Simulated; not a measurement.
TiPd, 2 atoms in the cell. The typed cell holds 2 atoms: a = 2.815 Å, b = 2.815 Å, c = 3.866 Å, α = 90.00°, β = 90.00°, γ = 90.00°. The cell comes from a database or a generator and needn't be the stable form of this composition. The cell isn't the ideal one: atoms moved at random, drawn with an rms of 0.05 Å.

| Item | Value |
| --- | --- |
| Program | unnamed code |
| Task | single point |
| Functional | PBEsol |
| Potentials or basis | all-electron LAPW, scalar-relativistic |
| Cutoff | 265 eV (chosen from the basis error) |
| Basis error allowed | 0.001 eV/atom |
| k mesh | 9 × 9 × 7 |
| Occupations | fermi-dirac, width 0.05 eV |
| Spin | no spin polarisation |

Potentials or basis: all-electron LAPW, scalar-relativistic.

Run with:

```bash
$ dft run input.yaml --threads 1 --pin off --max-ram 3072MiB --backend cpu --events-out ev --progress --plain --runs-dir out
```

Hardware: 1 thread of Arm Neoverse V2, on a shared host.

Question: Estimate the wall time of this run.

Answer: It took 110 s on 1 thread of Arm Neoverse V2, on a shared host, peak memory 0.73 GiB. Counts: scf iterations 13, plane waves 311, k points 284, bands 24.
